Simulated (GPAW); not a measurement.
# Ga2S3 (Imm2) in GPAW: single point with TB-mBJ

Aim: the single point of Ga2S3 with TB-mBJ.

Everything below comes from runs of GPAW 26.7.0. Logs are shortened: lines on timing, memory, paths and dates and some standing lists are left out, and cuts for length are marked. The log counts tension as positive stress, the text compression.

**1. The structure**

The structure is orthorhombic, space group Imm2 (No. 44). Conventional cell: a = 3.673 Å, b = 11.141 Å, c = 5.346 Å, α = 90.00°, β = 90.00°, γ = 90.00°. Ga (site symmetry m) has 4 S at 2.20 to 2.32 Å as nearest neighbours. Around S (site symmetry mm2) lie 2 Ga at 2.20 Å. Around S (site symmetry m) lie 3 Ga at 2.32 Å.

Measurements of this composition are mostly on another form, of space group No. 9.

**2. Single point, TB-mBJ**

File run.py:

```python
from ase import Atoms
from ase.dft.bandgap import bandgap
from ase.io import write
from gpaw import GPAW, PW

atoms = Atoms(['Ga', 'Ga', 'S', 'S', 'S'],
              cell=[[-1.83633776, 5.57061928, 2.67305246],
                    [1.83633776, -5.57061928, 2.67305246],
                    [1.83633776, 5.57061928, -2.67305246]],
              scaled_positions=[[0.84831053, 0.00736566, 0.84094487],
                                [0.16642079, 0.00736566, 0.15905513],
                                [0.25182003, 0.25182003, 0.0],
                                [0.575971, 0.24172383, 0.33424717],
                                [0.90747666, 0.24172383, 0.66575283]],
              pbc=True)

calc = GPAW(mode=PW(600),
            xc='TB09',
            kpts={'size': (6, 6, 6), 'gamma': True},
            occupations={'name': 'fermi-dirac', 'width': 0.05},
            nbands=24,
            convergence={'density': 1e-05, 'energy': 1e-05},
            eigensolver='cg',
            maxiter=150,
            txt='gpaw.txt')
atoms.calc = calc
energy = atoms.get_potential_energy()
calc.write('gs.gpw')
write('result.traj', atoms)
print('Fermi level:', round(calc.get_fermi_level(), 4), 'eV')
print(f'Gap: {bandgap(calc)[0]:.4f} eV, direct: {bandgap(calc, direct=True)[0]:.4f} eV')
```

Potentials or basis: GPAW PAW data sets for LDA (gpaw-data 1.2.1), pw.

Command:

```sh
> OMP_NUM_THREADS=1 python run.py
```

gpaw.txt:

```text
___ ___ ___ _ _ _
 |   |   |_  | | | |
 | | | | | . | | | |
 |__ |  _|___|_____|  26.7.0
 |___|_|

Input parameters:
  convergence: {density: 1e-05,
                energy: 1e-05}
  eigensolver: cg
  kpts: {gamma: True,
         size: (6, 6, 6)}
  maxiter: 150
  mode: {ecut: 600.0,
         name: pw}
  nbands: 24
  occupations: {name: fermi-dirac,
                width: 0.05}
  xc: TB09

System changes: positions, numbers, cell, pbc, initial_charges, initial_magmoms

Initialize ...

species:
  Ga:
    name:    Gallium
    Z:       31.0
    valence: 3
    core:    28
    charge:  0.0  # [|e|]
    compensation charges:
      type: gauss
      rc: 0.37  # [Å]
      lmax: 2
    cutoffs:
      filter: 2.06  # [Å]
      core: 4.17  # [Å]
    projectors
    | kind |    occ | energy [eV] | rcut [Å] |
    |------|--------|-------------|----------|
    |   4s |  2.000 |      -9.167 |    1.164 |
    |   4p |  1.000 |      -2.734 |    1.164 |
    |    s |        |      18.045 |    1.164 |
    |    p |        |      24.478 |    1.164 |
    |    d |        |       0.000 |    1.164 |

    Using partial waves for Ga as LCAO basis

  S:
    name:    Sulfur
    Z:       16.0
    valence: 6
    core:    10
    charge:  0.0  # [|e|]
    compensation charges:
      type: gauss
      rc: 0.24  # [Å]
      lmax: 2
    cutoffs:
      filter: 1.77  # [Å]
      core: 1.66  # [Å]
    projectors
    | kind |    occ | energy [eV] | rcut [Å] |
    |------|--------|-------------|----------|
    |   3s |  2.000 |     -17.278 |    0.974 |
    |   3p |  4.000 |      -7.106 |    0.979 |
    |    s |        |       9.933 |    0.974 |
    |    p |        |      20.105 |    0.979 |
    |    d |        |       0.000 |    0.900 |

    Using partial waves for S as LCAO basis

Reference energy: -138089.864036  # eV

Spin-paired calculation

Convergence criteria:
 Maximum [total energy] change in last 3 cyles: 1e-05 eV / valence electron
 Maximum integral of absolute [dens]ity change: 1e-05 electrons / valence electron
 Maximum integral of absolute [eigenst]ate change: 4e-08 eV^2 / valence electron
 Maximum number of scf [iter]ations: 150
 (Square brackets indicate name in SCF output, whereas a 'c' in
 the SCF output indicates the quantity has converged.)

Symmetries present (total): 4

  ( 1  1  1)  ( 1  0  0)  ( 0  1  0)  ( 0  0 -1)
  ( 0  0 -1)  ( 0  1  0)  ( 1  0  0)  ( 1  1  1)
  ( 0 -1  0)  ( 0  0  1)  (-1 -1 -1)  (-1  0  0)

216 k-points: 6 x 6 x 6 Monkhorst-Pack grid + [1/12,1/12,1/12]
46 k-points in the irreducible part of the Brillouin zone
       k-points in crystal coordinates                weights
   0:     0.00000000    0.00000000    0.00000000          1/216
   1:     0.16666667   -0.16666667   -0.16666667          2/216
   2:     0.16666667   -0.16666667    0.00000000          4/216
   3:     0.16666667   -0.16666667    0.16666667          2/216
   4:     0.16666667    0.00000000   -0.16666667          4/216
   5:     0.16666667    0.00000000    0.00000000          4/216
   6:     0.16666667    0.16666667   -0.16666667          2/216
   7:     0.33333333   -0.33333333   -0.33333333          2/216
   8:     0.33333333   -0.33333333   -0.16666667          4/216
   9:     0.33333333   -0.33333333    0.00000000          4/216
          ...
  45:     0.50000000    0.50000000    0.50000000          1/216

Wave functions: Plane wave expansion
  Cutoff energy: 600.000 eV
  Number of coefficients (min, max): 3623, 3678
  Pulay-stress correction: 0.000000 eV/Ang^3 (de/decut=0.000000)
  Using FFTW library
  ScaLapack parameters: grid=1x1, blocksize=None
  Wavefunction extrapolation:
    Improved wavefunction reuse through dual PAW basis

Occupation numbers: Fermi-Dirac:
  width: 0.0500  # eV

Eigensolver
   CG(niter=4, rtol=3.0e-01)

Densities:
  Coarse grid: 40*40*40 grid
  Fine grid: 80*80*80 grid
  Total Charge: 0.000000

Density mixing:
  Method: separate
  Backend: msr1
  Linear mixing parameter: 0.05
  old densities: 10
  Width of damping distribution: 1.1
  Damping of long wavelength oscillations: 20

Hamiltonian:
  XC and Coulomb potentials evaluated on a 80*80*80 grid
  Using the TB09 Exchange-Correlation functional
  External potential:
    NoExternalPotential

XC parameters: TB09 with 2 nearest neighbor stencil

Number of atoms: 5
Number of atomic orbitals: 20
Number of bands in calculation: 24
Number of valence electrons: 24
Bands to converge: occupied

... initialized

Initializing position-dependent things.

Density initialized from atomic densities
Creating initial wave functions:
  20 bands from LCAO basis set
  4 bands from random numbers

            S
             Ga
         S

       S
        Ga

Atomic positions and initial magnetic moments

Positions:
   0 Ga    -0.000000    9.369167    0.039378    ( 0.0000,  0.0000,  0.0000)
   1 Ga    -0.000000    1.772071    0.039378    ( 0.0000,  0.0000,  0.0000)
   2 S      0.000000    0.000000    1.346256    ( 0.0000,  0.0000,  0.0000)
   3 S     -0.000000    3.723927    1.292281    ( 0.0000,  0.0000,  0.0000)
   4 S     -0.000000    7.417311    1.292281    ( 0.0000,  0.0000,  0.0000)

Unit cell:
           periodic     x           y           z      points  spacing
  1. axis:    yes   -1.836338    5.570619    2.673052    40     0.1205
  2. axis:    yes    1.836338   -5.570619    2.673052    40     0.0757
  3. axis:    yes    1.836338    5.570619   -2.673052    40     0.0872

  Lengths:   6.445863   6.445863   6.445863
  Angles:  146.895899  60.413335 131.000063

Effective grid spacing dv^(1/3) = 0.1196

iter:   1  5916.073892
iter:   2  5923.010931   +1.02  -0.64
iter:   3  5922.140511   +0.30  -0.88
iter:   4  5924.957221   -0.47  -0.86
iter:   5  5927.525767   -0.90  -1.01
iter:   6  5931.566638   -1.05  -1.15
iter:   7  5934.658895   -1.17  -1.48
iter:   8  5934.379994   -1.60  -1.74
iter:   9  5933.747763   -2.17  -2.02
iter:  10  5932.809220   -2.64  -2.07
iter:  11  5932.712708   -3.02  -2.16
[... 6 lines left out ...]
iter:  18  5932.885822   -4.71  -3.09
iter:  19  5932.879257   -5.03  -3.31
iter:  20  5932.870441   -5.81  -3.32
iter:  21  5932.838766   -5.00  -3.47
iter:  22  5932.843108   -5.31  -4.00
iter:  23  5932.822351   -5.55  -3.92
iter:  24  5932.836090   -5.50  -3.77
iter:  25  5932.829251   -5.89  -3.84
iter:  26  5932.831083   -6.45  -4.44
iter:  27  5932.831339   -7.13  -4.40
iter:  28  5932.829648   -7.46c -4.62
iter:  29  5932.830123   -7.87c -5.13c
iter:  30  5932.829247   -8.34c -5.05c
iter:  31  5932.829574   -8.53c -5.59c
iter:  32  5932.829199   -8.88c -5.51c
iter:  33  5932.829049   -8.77c -5.81c
iter:  34  5932.829164c  -9.24c -5.96c

Converged after 34 iterations.

Dipole moment: (-6.493861, 19.699440, -1.287758) |e|*Ang

Energy contributions relative to reference atoms: (reference = -138089.864036)

Kinetic:        -10.254349
Potential:      +17.109814
External:        +0.000000
XC:            +5927.365287
Entropy (-ST):   -0.000000
Local:           -1.391588
SIC:             +0.000000
--------------------------
Free energy:   +5932.829164
Extrapolated:  +5932.829164

Showing only first 2 kpts
 Kpt  Band  Eigenvalues  Occupancy
  0    10      3.12713    2.00000
  0    11      4.07224    2.00000
  0    12      6.84108    0.00000
  0    13      7.64301    0.00000

  1    10      2.63182    2.00000
  1    11      2.80471    2.00000
  1    12      7.98581    0.00000
  1    13      8.56909    0.00000

Fermi level: 5.24745

Gap: 2.659 eV
Transition (v -> c):
  (s=0, k=45, n=11, [0.50, 0.50, 0.50]) -> (s=0, k=0, n=12, [0.00, 0.00, 0.00])
Direct/indirect transitions are different
Direct gap: 2.769 eV
Transition at: (s=0, k=0, n=11, [0.00, 0.00, 0.00])
Writing to gs.gpw (mode='')
```

It took 7.8 min on 1 thread of Arm Neoverse V1, shared host; peak memory 0.42 GiB.

Results:

```yaml
Band_gap_on_the_k_mesh: 2.66 eV, indirect (least direct gap 2.77 eV)
```

Levels at points of the mesh, in eV from the valence-band top:
```tsv
k point	band 9	band 10	band 11	band 12	band 13	band 14	band 15	band 16
(0.00, 0.00, 0.00)	-2.29	-1.19	-1.06	-0.11	2.66	3.46	4.99	5.85
(0.50, 0.00, 0.00)	-2.62	-1.98	-1.53	-0.19	2.97	3.53	4.76	5.49
(0.50, 0.00, 0.50)	-3.03	-1.82	-1.60	-1.26	3.21	3.99	5.26	5.81
(0.50, 0.50, 0.00)	-2.38	-2.25	-2.03	-1.69	3.37	3.38	4.11	4.83
(0.50, 0.50, 0.50)	-2.08	-1.98	-1.94	0.00	3.12	3.38	3.40	5.62
```

Caveat: a model potential gives levels but no total energy. A k mesh can miss the band edges.
